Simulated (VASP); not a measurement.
The system is SiRu.

```
Ru Si
1.0
     4.70860    0.00000    0.00000
     0.00000    4.70860    0.00000
     0.00000    0.00000    4.70860
Ru Si
4 4
Cartesian
  0.6093 0.6093 0.6093
  1.7450 4.0993 2.9636
  2.9636 1.7450 4.0993
  4.0993 2.9636 1.7450
  3.9438 3.9438 3.9438
  3.1191 0.7648 1.5895
  1.5895 3.1191 0.7648
  0.7648 1.5895 3.1191
```

The cell comes from a database or a generator and needn't be the stable form of this composition.

* Program: VASP 6.6.1
* Task: single point
* Functional: PBE
* Potentials or basis: VASP PAW PBE potentials, release 64 (Ru_pv, Si)
* Cutoff: 520 eV
* k mesh: 6 × 6 × 6
* Occupations: fermi-dirac, width 0.05 eV
* Spin: no spin polarisation

On this cell: pressure 4.3 GPa; largest force 0.111 eV/Å; band gap on the k mesh 0.27 eV, indirect (least direct gap 0.33 eV).

The same run follows on a disturbed copy (atoms moved at random, drawn with an rms of 0.05 Å):

```
Ru Si
1.0
     4.70860    0.00000    0.00000
     0.00000    4.70860    0.00000
     0.00000    0.00000    4.70860
Ru Si
4 4
Cartesian
  0.6369 0.6279 0.5547
  1.7858 4.0779 2.9819
  2.9786 1.7117 4.1050
  4.0908 3.0165 1.6915
  3.9429 3.9133 3.9402
  3.0662 0.7536 1.6313
  1.6551 3.1361 0.7868
  0.7812 1.6370 3.1398
```

Question: What does the disturbed cell give?

Answer: The energy moves by +22.5 meV/atom; pressure 4.1 GPa; largest force 1.341 eV/Å; band gap on the k mesh 0.15 eV, indirect (least direct gap 0.26 eV).

Forces on the atoms (eV/Å):
```
Ru  -0.420 -0.057  1.095
Ru  -1.115  0.234  0.067
Ru   0.143  0.136 -0.245
Ru   0.501 -0.883  0.519
Si   0.516  0.233  0.177
Si   1.023  0.534 -0.683
Si  -0.392 -0.032 -0.264
Si  -0.256 -0.164 -0.665
```

Stress tensor (GPa, compression positive):
```
 4.82  1.09 -0.31
 1.09  3.12  0.02
-0.31  0.02  4.21
```

A k mesh can miss the band edges.

Timing: of two timed runs behind this (PBE single point; inputs of 8 atoms), the shorter took 1.7 min of wall time and the longer 8 min, on one MPI rank of Intel Xeon Platinum 8488C (Sapphire Rapids). Launch command: `mpirun -np 1 vasp_std > vasp.out`. The hosts were shared, so the times are rough.
